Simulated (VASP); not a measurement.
A run of VASP 6.6.1:

run.py

```python
from ase.calculators.vasp import Vasp
from ase.filters import FrechetCellFilter
from ase.io import read
from ase.optimize import BFGSLineSearch

atoms = read('MnPd.xyz')
atoms.set_initial_magnetic_moments([0.0, 0.0, 4.0, -4.0])
calc = Vasp(
    directory='calc',
    xc='pbesol',
    pp='PBE',
    setups='minimal',
    prec='Accurate',
    encut=580,
    ediff=1e-07,
    ismear=0,
    sigma=0.05,
    lreal=False,
    lasph=True,
    nelm=120,
    algo='Fast',
    isif=2,
    lwave=False,
    lcharg=False,
    ispin=2,
    lorbit=11,
    lmaxmix=4,
    kpts=[7, 7, 7],
    gamma=True,
)
atoms.calc = calc
opt = BFGSLineSearch(FrechetCellFilter(atoms), trajectory='relax.traj')
converged = opt.run(fmax=0.001, steps=40)
print('converged:', converged)

print('energy (eV):', atoms.get_potential_energy())
print('free energy (eV):', atoms.get_potential_energy(force_consistent=True))
print('forces (eV/A):')
print(atoms.get_forces())
print('stress (eV/A^3, Voigt):', atoms.get_stress())
print('Fermi level (eV):', calc.get_fermi_level())
print('moment (muB):', atoms.get_magnetic_moment())
print('site moments (muB):', atoms.get_magnetic_moments())
print('cell (A, degrees):', atoms.cell.cellpar())
print('volume (A^3):', atoms.get_volume())
print('scaled positions:')
print(atoms.get_scaled_positions())
```

The input MnPd.xyz:

```xyz
4
Lattice="0.0000000000 3.1101250800 3.1101250800 3.1101250800 0.0000000000 3.1101250800 3.1101250800 3.1101250800 0.0000000000" Properties=species:S:1:pos:R:3 pbc="T T T"
Pd     1.5550625400      1.5550625400      1.5550625400
Pd     4.6651876200      4.6651876200      4.6651876200
Mn     0.0000000000      0.0000000000      0.0000000000
Mn     3.1101250800      3.1101250800      3.1101250800
```

Potentials or basis: VASP PAW PBE potentials, release 64 (Pd, Mn).

Command:

```sh
$ python run.py
```

Hardware: 1 thread of AMD EPYC 7571 (shared host).

Problem. Estimate the wall time of this run.

Solution. Wall time 18 min on 1 thread of AMD EPYC 7571 (shared host), peak memory 0.23 GiB. Counts: scf iterations 20, k points 20, ion steps 4.
